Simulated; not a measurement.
# MnRh (Pm-3m): single point with PBE

Aim: the single point of MnRh with PBE.

Everything below comes from runs of the program. Logs are shortened: lines on timing, memory, paths and dates and some standing lists are left out, and cuts for length are marked.

## (1) Starting point

The structure is cubic, space group Pm-3m (No. 221). Conventional cell: a = 3.044 Å, b = 3.044 Å, c = 3.044 Å, α = 90.00°, β = 90.00°, γ = 90.00°. Rh (site symmetry m-3m) is surrounded by 8 Mn at 2.64 Å. Mn (site symmetry m-3m) is surrounded by 8 Rh at 2.64 Å.

## (2) Single point, PBE, collinear spin, ferromagnetic start

Contents of input.yaml:

```yaml
crystal:
  lattice:
    - [3.044, 0.0, 0.0]
    - [0.0, 3.044, 0.0]
    - [0.0, 0.0, 3.044]
  atoms:
    - { symbol: Rh, position: [0.5, 0.5, 0.5], spin: 2.1 }
    - { symbol: Mn, position: [0.0, 0.0, 0.0], spin: 5.5 }
hamiltonian:
  xc: pbe
  pseudopotentials: { kind: paw }
magnetization:
  spin_polarized: true
kpoints:
  mp_grid: { grid: [9, 9, 9] }
scf:
  occupations: { method: fermi_dirac, width: 0.05 }
output:
  forces: true
  stress: true
  eigenvalues: true
```

Potentials or basis: built-in PAW.

Launch:

```console
> dft run input.yaml --threads 2 --pin off --max-ram 5120MiB --backend cpu --events-out ev --progress --plain --runs-dir out
```

The log of the run:

```text
Warning: where an SCF of this run starts from atoms to list the orders of its open shells, Mn (site 1, from 0) starts with 5.00 μB on its 3d shell, in the place of the 5.50 μB that the deck gives it: its open shells can hold no more by Hund's first rule. To start from spheres of the given moment, type scf.initial_density.shell_occupations: []
Warning: RAYON_NUM_THREADS=2 ignored (pool sized by the plan → 2); use --threads N
Engine: dft, x86_64-unknown-linux-gnu
Pseudopotentials: kind: paw
Pseudopotential: Rh, paw, valence charge 17, recommended cutoff 420 eV (normal), Rh.paw
Pseudopotential: Mn, paw, valence charge 15, recommended cutoff 420 eV (normal), Mn.paw
Functional definition: PBE
  parameter kappa = 0.804
  parameter beta = 0.06672455060314922
  exchange = pbe_x(kappa = kappa, mu = beta*pi^2/3)
  correlation = pbe_c(beta = beta)
Crystal: 2 atoms, lattice volume = 28.206 Å³
Basis set: ecut = 420 eV, 515 PW (Γ), exchange–correlation on 48×48×48 points (8 copies of the dense FFT grid, shifted against one another)
Bands: 24, of which v1, the nominal top of the filled ones, is band 16 counted from 1 (15 counted from 0)
Symmetry: 48 space group operations
Space group: Pm-3m (ITA 221), of the structure as read, at distance tolerance 3.0e-5 Å
Magnetic group: BNS 221.92 (UNI 1594), of the structure as read, at distance tolerance 3.0e-5 Å
k-points: 35 of 729
Non-local potential: Rh, projectors of the file, l = 0: 3, l = 1: 2, l = 2: 2, l = 3: 1
Non-local potential: Mn, projectors of the file, l = 0: 3, l = 1: 2, l = 2: 3, l = 3: 1
PAW form: soft (Blöchl's): semilocal exchange-correlation on the pseudo side does not see the compensation charge
PAW one-centre angular grid: Rh, 590 points (default); XC on 64 Gauss nodes
PAW one-centre angular grid: Mn, 590 points (default); XC on 64 Gauss nodes
Initial density: superposition of atomic densities (chi_scale 0.1, normalization cell)
Starting moments: Σ|m| = 7.6 μB on 2 of 2 sites
Initial wavefunctions: pseudopotential atomic-orbital guess
Functional: x = pbe(κ = 0.804, μ = 0.2195149727645171), c = pbe(β = 0.06672455060314922)
SCF iter   1: F=—  HF=-10303.097466 eV  |F-HF|=—  |Δ(HF+E_count)|=         —  Δρ=1.37e-1 (↑1.37e-1 ↓8.68e-2)  dr2=2.51e0  dr2_m=2.88e0  M=4.004 μB ∫|m|=4.020 μB  β_m=0.30  ethr=3.10e-3  ⟨swp⟩=4.9  Hψ=6459  notcnv=0
Mixer restart at iter 1: flushing history
preconditioner: auto → none  [metal: Δε(μ)=0.042 eV  Ē_g=9.919 eV  σ=0.050 eV  W_gap=0.20  n_scr=6 (ndim 8)  ℏωp=28.0 eV  f_vac=0.000  D(μ)=1.49/eV (n_scr^D=18)  sad-step TF]
SCF iter   2: F=—  HF=-10302.237633 eV  |F-HF|=—  |Δ(HF+E_count)|=   8.60e-1  Δρ=8.50e-2 (↑8.50e-2 ↓6.16e-2)  dr2=9.58e-1  dr2_m=1.24e0  M=4.040 μB ∫|m|=4.065 μB  β_m=0.56  ethr=3.10e-3  ⟨swp⟩=2.0  Hψ=2644  notcnv=0  defer=132
SCF iter   3: F=—  HF=-10302.085945 eV  |F-HF|=—  |Δ(HF+E_count)|=   1.52e-1  Δρ=3.07e-2 (↑3.07e-2 ↓1.18e-2)  dr2=3.64e-1  dr2_m=5.10e-2  M=4.052 μB ∫|m|=4.099 μB  β_m=0.46  ethr=2.99e-3  ⟨swp⟩=2.5  Hψ=2697  notcnv=0  defer=132
SCF iter   4: F=—  HF=-10302.018305 eV  |F-HF|=—  |Δ(HF+E_count)|=   6.76e-2  Δρ=7.31e-3 (↑6.07e-3 ↓7.31e-3)  dr2=3.50e-2  dr2_m=3.64e-3  M=4.082 μB ∫|m|=4.136 μB  β_m=0.47  ethr=1.14e-3  ⟨swp⟩=2.5  Hψ=3089  notcnv=0  defer=133
SCF iter   5: F=—  HF=-10302.038550 eV  |F-HF|=—  |Δ(HF+E_count)|=   2.02e-2  Δρ=3.56e-3 (↑3.56e-3 ↓1.32e-3)  dr2=3.52e-3  dr2_m=6.14e-4  M=4.084 μB ∫|m|=4.146 μB  β_m=0.56  ethr=1.09e-4  ⟨swp⟩=2.3  Hψ=2534  notcnv=0  defer=133
SCF iter   6: F=—  HF=-10302.045364 eV  |F-HF|=—  |Δ(HF+E_count)|=   6.81e-3  Δρ=6.45e-4 (↑6.45e-4 ↓3.96e-4)  dr2=1.43e-4  dr2_m=3.71e-5  M=4.084 μB ∫|m|=4.150 μB  β_m=0.78  ethr=1.10e-5  ⟨swp⟩=2.0  Hψ=2930  notcnv=0  defer=133
SCF iter   7: F=—  HF=-10302.046022 eV  |F-HF|=—  |Δ(HF+E_count)|=   6.58e-4  Δρ=3.99e-4 (↑3.99e-4 ↓1.30e-4)  dr2=5.27e-5  dr2_m=7.99e-6  M=4.085 μB ∫|m|=4.153 μB  β_m=0.72  ethr=4.47e-7  ⟨swp⟩=2.3  Hψ=2324  notcnv=0  defer=133
SCF iter   8: F=—  HF=-10302.046041 eV  |F-HF|=—  |Δ(HF+E_count)|=   1.88e-5  Δρ=1.19e-4 (↑4.53e-5 ↓1.19e-4)  dr2=5.48e-6  dr2_m=1.16e-6  M=4.084 μB ∫|m|=4.153 μB  β_m=0.86  ethr=1.65e-7  ⟨swp⟩=2.4  Hψ=2463  notcnv=0  defer=133
SCF iter   9: F=—  HF=-10302.046042 eV  |F-HF|=—  |Δ(HF+E_count)|=   6.81e-7  Δρ=3.94e-5 (↑3.94e-5 ↓4.73e-6)  dr2=4.20e-7  dr2_m=8.58e-8  M=4.084 μB ∫|m|=4.153 μB  β_m=0.93  ethr=1.71e-8  ⟨swp⟩=2.2  Hψ=2272  notcnv=0  defer=133
SCF iter  10: F=—  HF=-10302.046042 eV  |F-HF|=—  |Δ(HF+E_count)|=   3.41e-9  Δρ=9.58e-6 (↑9.58e-6 ↓4.34e-6)  dr2=5.07e-8  dr2_m=2.84e-9  M=4.084 μB ∫|m|=4.153 μB  β_m=0.96  ethr=1.31e-9  ⟨swp⟩=2.3  Hψ=2216  notcnv=0  defer=133
SCF iter  11: F=-10302.046042 eV  HF=-10302.046042 eV  |F-HF|=3.79e-9  |Δ(HF+E_count)|=   2.66e-9  Δρ=1.69e-6 (↑1.59e-6 ↓1.69e-6)  dr2=4.05e-9  dr2_m=1.65e-11  M=4.084 μB ∫|m|=4.153 μB  ethr=1.58e-10  ⟨swp⟩=6.8  Hψ=6429  notcnv=0
SCF 1 converged in 11 iterations: F = -10302.046042 eV  dr2 = 4.05e-9
SCF converged after 11 iterations
Magnetization: 4.0842 μB (18.0421 up, 13.9579 down)
Absolute magnetization: 4.1517 μB (∫|ρ↑−ρ↓|, with the PAW one-centre terms)
Spin contamination: 0.1199 ħ² per cell (⟨S²⟩ above its minimum at these occupations)
Per-site moments (μB) at R_I (Å): [(0.5168278376590882, 1.0874247982619303), (3.475046225933744, 1.0874247982619303)]
Free energy (F): -10302.046042 eV
Harris-Foulkes:  -10302.046042 eV  (|F-HF|=3.79e-9)
Internal energy: -10302.030246 eV  (E = F + TS)
E sigma→0 (E₀):  -10302.038144 eV
Entropy (-TS):   -0.015796 eV (-7.898 meV/atom)
Fermi energy:    18.335337 eV
--- Per-component energies (eV) ---
  E_band       = -333.109814
  E_kinetic    = 874.145693
  E_local      = -3460.363164  (includes V_loc(G=0)·N_el)
  E_nonlocal   = 600.958951
  E_hartree    = 1323.728446
  E_xc         = -334.471782
  E_vxc        = -422.539998  (∫ρ·V_xc dr)
  E_paw        = -4889.259086  (= ΣΔE_a)
  E_vpaw       = -572.769511  (= ΣTr[D̂ρ^β])
  E_aug_tail   = 0.000860  (compensation charges beyond the density's cutoff)
  E_ewald      = -4416.770166
  E_smearing   = -0.015796  (= −TS)
  E_closure    = -0.000000  (closes the sum)
  Σ components = -10302.046042   (vs F -10302.046042, Δ=0.00e0)
--- Forces (eV/Å), atoms counted from 1 ---
  atom   1  Rh     0.00000000     0.00000000     0.00000000
  atom   2  Mn    -0.00000000     0.00000000    -0.00000000
  max |Σ_I F_I| component: 1.29e-28 eV/Å
--- Stress (GPa, compression-positive) ---
       -1.975993       0.000000       0.000000
       -0.000000      -1.975993       0.000000
        0.000000       0.000000      -1.975993
  P = ⅓ Tr σ = -1.9760 GPa (-19.760 kbar)
--- Band table (eV; the first three rows and the last of 70) ---
  k-point 0 ↑: bands = ["-62.5758", "-60.1301", "-31.2917", "-31.2917", "-31.2917", "-27.9753", "-27.9753", "-27.9753", "10.5056", "13.1041", "13.1041", "15.7111", "15.7111", "15.7111", "17.2147", "17.2147", "18.6129", "18.6129", "18.6129", "26.8940", "26.8940", "26.8940", "34.0181", "34.0181"]
  k-point 1 ↑: bands = ["-62.5752", "-60.1295", "-31.2962", "-31.2905", "-31.2905", "-27.9891", "-27.9754", "-27.9754", "10.7433", "13.2129", "13.2434", "15.7104", "15.7104", "15.7873", "17.0791", "17.2681", "18.3377", "18.3377", "18.5194", "25.7302", "27.4307", "27.4307", "33.7991", "34.4289"]
  k-point 2 ↑: bands = ["-62.5737", "-60.1279", "-31.3076", "-31.2875", "-31.2875", "-28.0240", "-27.9756", "-27.9756", "11.4183", "13.5301", "13.6020", "15.7294", "15.7294", "16.0078", "16.6926", "17.4181", "17.7043", "17.7043", "18.2553", "23.4774", "28.8355", "28.8355", "33.2905", "34.4756"]
  k-point 34 ↓: bands = ["-59.6702", "-58.7255", "-27.6780", "-27.6427", "-27.6427", "-27.5413", "-27.5413", "-27.5056", "14.6071", "14.7133", "14.7133", "17.3869", "17.3869", "17.4346", "18.9032", "18.9032", "20.9669", "20.9669", "25.6883", "26.9726", "26.9726", "27.5575", "28.7923", "29.0200"]
```

Wall time 1.7 s (2 threads of Intel Xeon 6975P-C (Granite Rapids), shared host); peak memory 0.39 GiB.

Results:

```yaml
Free_energy: -10302.0460 eV
Pressure: -2.0 GPa
Band_gap_on_the_k_mesh: none (metal or under the smearing width)
Net_moment: 4.08 μB per cell
Absolute_moment: 4.15 μB per cell
Site_moments: Rh +0.52; Mn +3.48 μB
```
